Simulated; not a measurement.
# HgF under changes of volume

One of the cells (18.252 Å³/atom); the others are scaled copies at fixed shape and fractional positions:

```
CELL_PARAMETERS angstrom
-1.83000 1.83000 5.45000
1.83000 -1.83000 5.45000
1.83000 1.83000 -5.45000
ATOMIC_POSITIONS crystal
Hg 0.88900 0.88900 0.00000
Hg 0.11100 0.11100 0.00000
F 0.67700 0.67700 0.00000
F 0.32300 0.32300 0.00000
```

- Program: an electronic-structure code
- Functional: PBE
- Potentials or basis: built-in PAW
- Cutoff: 420 eV (not typed: the program's choice for these potentials)
- k mesh: 10 × 10 × 10
- Occupations: fermi-dirac, width 0.05 eV
- Spin: no spin polarisation

```csv
volume (Å³/atom),energy over the lowest point (meV/atom),pressure (GPa),gap on the mesh (eV),largest force (eV/Å)
17.156,58.01,9.6,1.48,3.144
17.521,38.47,7.5,1.45,2.930
17.886,?,?,?,?
18.252,12.63,4.0,1.36,2.554
18.617,5.33,2.5,1.32,2.387
18.982,1.25,1.1,1.28,2.234
19.347,0.00,0.0,1.24,2.092
```

Question: What does the run at 17.886 Å³/atom give?

Answer: Energy over the lowest point 23.54 meV/atom; pressure 5.6 GPa; gap on the mesh 1.40 eV; largest force 2.734 eV/Å.

Worked out: A Birch-Murnaghan fit of order 3 (a polynomial in V^(-2/3)) to the other rows has its minimum at 19.34 Å³/atom with B0 = V·E''(V) = 58 GPa and B' = 5.4 at fixed shape and positions, which overstates the stiffness. It gives 23.53 meV/atom at 17.886 Å³/atom, against the run's 23.54, and -dE/dV = 5.6 GPa, against 5.6. A straight line through the other rows of the gap, of slope -2.03 eV per unit of ln V, gives 1.40 eV, against the run's 1.40.

Energies are extrapolated to zero smearing.

Caveats: spin-orbit coupling is left out, which moves the levels of the heavy elements; forces of over 1 eV/Å show positions far from the minimum, so gaps and moduli don't describe the material at rest.

A mesh can miss the band edges.

Run times: 7 timed runs behind this (PBE single point; inputs of 4 atoms) took 5.7 to 10 s of wall time each (median 8.3 s), on 2 threads of Intel Xeon at 2.7 GHz. Launch command: `dft run input.yaml --threads 2 --pin off --max-ram 5120MiB --backend cpu --events-out ev --progress --plain --runs-dir out`. The hosts were shared with other jobs. The program was a development build.
